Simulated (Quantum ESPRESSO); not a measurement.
Runs of Quantum ESPRESSO 7.5 on TiAs. It takes space group P6_3/mmc (No. 194, hexagonal). The conventional cell has a = 3.680 Å, b = 3.680 Å, c = 6.024 Å, α = 90.00°, β = 90.00°, γ = 120.00°. Around As (site symmetry -6m2) lie 6 Ti at 2.60 Å. Ti (site symmetry -3m) is surrounded by 6 As at 2.60 Å. The cell is a database's computed one.

```csv
task,level,potentials or basis,cell,k mesh,cutoff (eV),SCF threshold,symmetry,form of the LDA correlation,gap on the mesh (eV),pressure (GPa),V0 of scaled cells (Å³/atom),B0 (GPa)
single point,PBEsol,GBRV 1.5 PBEsol,as given,8 × 8 × 5,612,8e-10 Ry,-,-,none,-3.2,-,-
equation of state,r2SCAN,SG15 PBE 1.2,as given,6 × 6 × 4,952,1e-08 Ry,off,-,-,-,17.69,125
equation of state,LDA,GBRV 1.5 LDA,as given,8 × 8 × 5,612,8e-10 Ry,-,PZ81,-,-,16.79,138
equation of state,PBEsol,GBRV 1.5 PBEsol,as given,8 × 8 × 5,612,8e-10 Ry,-,-,-,-,(b),130
single point,PBEsol,GBRV 1.5 PBEsol,"atoms moved at random, drawn with an rms of 0.05 Å",8 × 8 × 5,612,8e-10 Ry,-,-,none,-2.5,-,-
band structure,LDA,GBRV 1.5 LDA,as given,8 × 8 × 5,612,8e-10 Ry,-,PZ81,none,(a),-,-
band structure,PBEsol,GBRV 1.5 PBEsol,as given,8 × 8 × 5,612,8e-10 Ry,-,-,none,-3.2,-,-
```

Alike in all rows: no spin polarisation; smearing fermi-dirac 0.05 eV.

Question: Fill in the values left out.

Answer: (a) -6.3; (b) 17.22.

Caveats: the cell was scaled at fixed shape and fractional positions, which overstates the stiffness of a crystal with free parameters, most of all of layers and chains (some runs); the potentials were made for another functional, which shifts forces and pressure (some runs).

A k mesh can miss the band edges, and the runs leave out spin-orbit coupling on As.

A gap of «none» marks a metal or a gap under the smearing width.

Wall times with 4 atoms in the input: PBEsol single point (2 runs), 31 to 94 s each; LDA band structure, 79 s; PBEsol band structure, 82 s; LDA equation of state, 2.5 min; PBEsol equation of state, 2.6 min; r2SCAN equation of state, 35 min. They ran on 2 MPI ranks of Arm Neoverse V1 or Arm Neoverse V2. Launch command of the longest: `OMP_NUM_THREADS=1 mpirun -n 2 pw.x -nk 2 -in pw.in > pw.out`. This isn't a like-for-like benchmark. The hosts were shared with other jobs.
